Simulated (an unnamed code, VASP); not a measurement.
## Fe: VASP beside the unnamed code

```
Fe
1.0
    -1.43325    1.43325    1.43325
     1.43325   -1.43325    1.43325
     1.43325    1.43325   -1.43325
Fe
1
Direct
  0.00000 0.00000 0.00000
```

Alike in both runs: task relaxation of cell and atoms; functional BLYP; k mesh 15 × 15 × 15; occupations fermi-dirac, width 0.1 eV; no spin polarisation.

|  | VASP | unnamed code |
| --- | --- | --- |
| version | VASP 6.6.1 | unnamed code |
| potentials or method | VASP PAW PBE potentials, release 64 (Fe) | plane waves (420 eV) with PAW, scalar-relativistic |
| plane-wave cutoff (eV) | 600 | 420 |
| valence electrons in the cell | 8 | 16 |

VASP gave:

- relaxed volume (Å³/atom): 10.97
- relaxed cell length with the largest relative difference (Å): 2.424
- energy change over the relaxation (meV/atom): -37

**Question.** What did the unnamed code give for the same quantities?

**Answer.** Relaxed volume (Å³/atom): 10.97; relaxed cell length with the largest relative difference (Å): 2.424; energy change over the relaxation (meV/atom): -38.

The two sets of potentials don't hold the same shells in valence.

Caveats: the PAW data sets were made with another functional, which shifts forces and pressure a little (VASP); the run has no spin polarisation. Spin polarisation is off, so any magnetic state and its effect on volume and gap are missing.
